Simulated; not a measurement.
Equation of state of LaSi$_{2}$

A database entry relaxed whole under r2SCAN (I4_1/amd):

```xyz
6
Lattice="-2.1889 2.1889 6.8457 2.1889 -2.1889 6.8457 2.1889 2.1889 -6.8457" Properties=species:S:1:pos:R:3 pbc="T T T"
La    0.0000    0.0000    0.0000
La    0.0000    2.1889    3.4229
Si    0.0000    0.0000    5.6760
Si    2.1889    0.0000    2.2531
Si    2.1889    0.0000    4.5926
Si    0.0000    0.0000    8.0155
```

The cell was scaled uniformly, its shape held, and the atoms relaxed at each volume with plane-wave PAW DFT (r2SCAN, 500 eV, 10×10×10 Γ-centred mesh, fermi-dirac occupations of width 0.100 eV; no spin, no spin-orbit coupling). One row is withheld.

| volume (Å³/atom) | energy over the lowest (meV/atom) | pressure (GPa) |
| --- | --- | --- |
| 20.555 | 22.0 | 5.84 |
| 20.992 | ? | ? |
| 21.430 | 2.1 | 1.72 |
| 21.867 | 0.0 | -0.03 |
| 22.304 | 2.4 | -1.59 |
| 22.742 | 8.9 | -3.00 |
| 23.179 | 18.9 | -4.26 |

**Question.** Fit the pressures of the other rows to the third-order Birch-Murnaghan form.

**Answer.** With f = [(V₀/V)^(2/3) − 1]/2 and P = 3B₀f(1 + 2f)^(5/2)[1 + 3(B₀′ − 4)f/2], least squares gives V₀ = 21.86 Å³ an atom, B₀ = 82.8 GPa and B₀′ = 4.5; the rows miss the fit by less than 0.01 GPa. The slope of the energies differs from these pressures by 0.07 GPa, since they are taken to zero smearing while pressures follow the free energy.

**Question.** What does the withheld row hold?

**Answer.** The fit gives 3.67 GPa at 20.992 Å³; the run gave 3.66 GPa and 9.2 meV an atom.

Caveats: the shape of the cell was held, so B₀ is an upper bound where the axes differ in stiffness; 0 K, fixed nuclei; the symmetry was kept, and this need not be the phase that is stable at 0 K; one mesh for all volumes; the relaxed cell lies far from the entry, by an error of the functional or of the entry; pressure is positive in compression.

Run times: 8 timed runs behind this (inputs of 6 atoms) took 86 s to 2.6 min of wall time each (median 2 min), on 2 threads of Intel Xeon Platinum 8259CL (Skylake/Cascade Lake). Launch command: `dft run input.yaml --threads 2 --pin off --max-ram 5632MiB --backend cpu --events-out ev --progress --plain --runs-dir out`. The hosts were shared with other jobs. The program was a development build.
